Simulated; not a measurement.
Wanted: the native input for a run.

| Property | Result |
| --- | --- |
| Task | band structure |
| Functional | PBEsol |
| Potentials or basis | built-in PAW |
| Cutoff | 420 eV (not typed: the program's choice for these potentials) |
| k mesh | 8 × 8 × 8 |
| Occupations | fermi-dirac, width 0.05 eV |
| Spin | spin-orbit coupling, no magnetisation |
| Path | [["G", "X", "Y", "S", "G", "Z", "S1", "N", "P", "Y1", "Z"], ["X", "P"]] |
| Points for each segment of the path | 14 |

The system is TaP.

```
Ta P
1.0
    -1.66250    1.66250    5.70070
     1.66250   -1.66250    5.70070
     1.66250    1.66250   -5.70070
Ta P
2 2
Direct
  0.74958 0.74958 0.00000
  0.49958 0.99958 0.50000
  0.16642 0.16642 0.00000
  0.91642 0.41642 0.50000
```

The cell is a database's computed one.

The input as run:

input.yaml

```yaml
crystal:
  lattice:
    - [-1.6624996, 1.6624996, 5.70069652]
    - [1.6624996, -1.6624996, 5.70069652]
    - [1.6624996, 1.6624996, -5.70069652]
  atoms:
    - { symbol: Ta, position: [0.74958442, 0.74958442, 0.0] }
    - { symbol: Ta, position: [0.49958442, 0.99958442, 0.5] }
    - { symbol: P, position: [0.16641757, 0.16641757, 0.0] }
    - { symbol: P, position: [0.91641757, 0.41641757, 0.5] }
hamiltonian:
  xc: pbesol
  pseudopotentials: { kind: paw_fr }
magnetization:
  noncollinear: true
  spin_orbit: true
kpoints:
  mp_grid: { grid: [8, 8, 8] }
  band_path:
    path:
      - [[0.0, 0.0, 0.0], [-0.5, 0.5, 0.0], [-0.5, 0.5, -0.0425243085], [-0.2712621542, 0.2712621542, -0.2712621542], [0.0, 0.0, 0.0], [0.5, 0.5, -0.5], [0.2712621542, 0.7287378458, -0.7287378458], [0.0, 0.5, -0.5], [-0.25, 0.75, -0.25], [0.0425243085, 0.9574756915, -0.5], [0.5, 0.5, -0.5]]
      - [[-0.5, 0.5, 0.0], [-0.25, 0.75, -0.25]]
    npoints: 14
scf:
  occupations: { method: fermi_dirac, width: 0.05 }
  n_extra_bands: 10
output:
  forces: true
  stress: true
  eigenvalues: true
  fatbands: true
```

Potentials or basis: built-in PAW.

Launch:

```bash
$ dft run input.yaml --threads 2 --pin off --max-ram 5632MiB --backend cpu --events-out ev --progress --plain --runs-dir out
```

Results of the run:

```json
{"Pressure": "-4.3 GPa", "Largest force": "0.018 eV/Å", "Band gap on the k mesh": "none (metal or under the smearing width)"}
```

Caveat: the PAW data sets come from PBE, with cores solved anew for the run's functional, which leaves a small shift of forces and pressure.

It took 24 s on 2 threads of AMD EPYC 9R45 96-Core Processor (Zen 5), on a shared host, peak memory 0.72 GiB.
